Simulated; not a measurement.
Band structure of ThGe$_{2}$Pd$_{2}$

```xyz
5
Lattice="-2.1475 2.1475 5.0520 2.1475 -2.1475 5.0520 2.1475 2.1475 -5.0520" Properties=species:S:1:pos:R:3 pbc="T T T"
Th    0.0000    0.0000    0.0000
Ge    0.0000    0.0000    3.7890
Ge    0.0000    0.0000    6.3150
Pd    0.0000    2.1475    2.5260
Pd    2.1475    0.0000    2.5260
```

Atoms are numbered in the order listed.

The geometry is COD entry 1539345, unchecked; take it as a test cell. Its inner coordinates are ideal values, not refined ones.

Spin polarisation is left out, and whether a magnetic state lies lower isn't shown here.

Spin–orbit coupling is left out, though it moves levels of the heavy atoms by tenths of an eV or more.

Method: DFT, PBE, all-electron LAPW, scalar-relativistic.

Numerical set-up: a Γ-centred 8×8×10 k mesh, Fermi–Dirac smearing of 0.03 eV, basis error target 0.5 meV/atom, no spin polarisation; this mesh doesn't keep the crystal's whole symmetry, which leaves small spurious terms.

Points in fractions of the reciprocal vectors of this cell: Γ (0, 0, 0), X (0, 0, 0.5), P (0.25, 0.25, 0.25), N (0, 0.5, 0), M (0.5, 0.5, -0.5), S (0.295, 0.705, -0.295), S0 (-0.295, 0.295, 0.295). The path joins them by straight lines in the order Γ–X–P–N–Γ–M–S–S0–Γ; legs that retrace an earlier one aren't tabulated. Energies are in eV from the Fermi level.

(1) List the levels at X between -8 and 4 eV.

(2) List the levels at Γ between -8 and 4 eV.

(3) List the levels at P between -8 and 4 eV.

(4) What is the band gap?

Results:

(1) -5.66, -5.27, -3.98, -3.83, -3.65, -3.63, -3.53, -3.26, -2.91, -2.76, -2.75, -1.85, -1.07, -0.79, -0.79, 1.47, 1.56, 1.74, 1.96 (×2), 2.18, 2.21, 3.64, 3.85.

(2) -6.14, -4.69 (×2), -4.59, -3.21 (×2), -2.99, -2.87, -2.39, -2.31, -1.71 (×2), -1.49, -1.06, 0.50 (×2), 1.57, 1.89, 2.12, 2.26 (×2), 2.59, 3.07, 3.66 (×2).

(3) -5.48 (×2), -3.91, -3.76 (×2), -3.58 (×2), -3.58, -2.76, -2.75, -2.54, -1.46 (×2), -0.77 (×2), 1.32, 1.67 (×2), 1.95 (×2), 2.11, 2.21, 2.78, 3.99.

(4) none: bands cross the Fermi level, a metal.

Time and hardware: the run behind this (5 atoms in its input) took 5.6 min of wall time on 2 threads (processor not recorded). The program was a development build.
